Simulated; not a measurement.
CaPb₃: pressure against volume per atom

Periodic Kohn-Sham DFT of a crystal at fixed atoms; pressure and stress are positive in compression; the energy is the free energy less that of spherical unpolarised free atoms; site moments are those in the method's own spheres, positive along +z. The results are calculated, by an electronic-structure code.

Cell of the first row (space group Pm-3m, No. 221):
```
cell vectors (Å)
   4.7912     0.0000     0.0000
   0.0000     4.7912     0.0000
   0.0000     0.0000     4.7912
atoms (fractions of the cell vectors)
Ca  0.00000  0.00000  0.00000
Pb  0.00000  0.50000  0.50000
Pb  0.50000  0.00000  0.50000
Pb  0.50000  0.50000  0.00000
```

Settings of every row: method frozen-core PAW; functional LDA; relativity scalar; k mesh 7x7x7; filling fermi-dirac; smearing width 0.03 eV; wave cutoff 420 eV; paw set soft_2.

Atom start moment: 0 on all atoms.

Limits: PAW files made with PBE; no spin-orbit coupling on heavy atoms.

| row | volume per atom (Å³) | pressure (GPa) |
| --- | --- | --- |
| 1 | 27.495 | 0.239 |
| 2 | 28.665 | -1.606 |
| 3 | 29.25 | -2.373 |
| 4 | 29.543 | ? |
| 5 | 30.42 | -3.665 |

Question: what pressure should row 4 give?

Worked fit of pressure. Take u = (V_r/V)^(2/3) − 1 with V_r = 28.957 Å³ an atom, which is twice the finite (Eulerian) strain; such expansions in the strain, on which the Birch-Murnaghan equation of state is built, carry the rest volume and the bulk modulus. The shown rows have u = 0.03514, 0.00678, -0.00669, -0.03232. Least squares give pressure = −2.0003 + 57.344 × u + 181.22 × u² GPa; a straight line predicts inner rows, each left out in turn, worse (root mean square 0.14 against 0.0059 GPa). The rows lie off it by 0.000, -0.003, 0.003, -0.001. The pressure vanishes at u = 0.0317, or V = 27.63 Å³ an atom, and there the bulk modulus at fixed shape and fractions is B = −V dP/dV = (2/3)(1 + u) dP/du = 47.3 GPa. The withheld row has u = -0.01327, so the fit gives −2.0003 + 57.344 × (-0.01327) + 181.22 × (-0.01327)² = -2.729 GPa.

The calculation gave -2.722 GPa. The fit lies 0.007 GPa (0.18 % of the column's range) below it; its largest miss of a shown row is 0.003 GPa.

Timing: 5 timed runs behind this (inputs of 4 atoms) took 4.7 to 21 s of wall time each (median 5.2 s), on one thread of Intel Xeon Platinum 8488C (Sapphire Rapids). Launch command: `dft run input.yaml --threads 1 --pin off --max-ram 4096MiB --backend cpu --events-out ev --progress --plain --runs-dir out`. The hosts were shared, and the program was a development build.
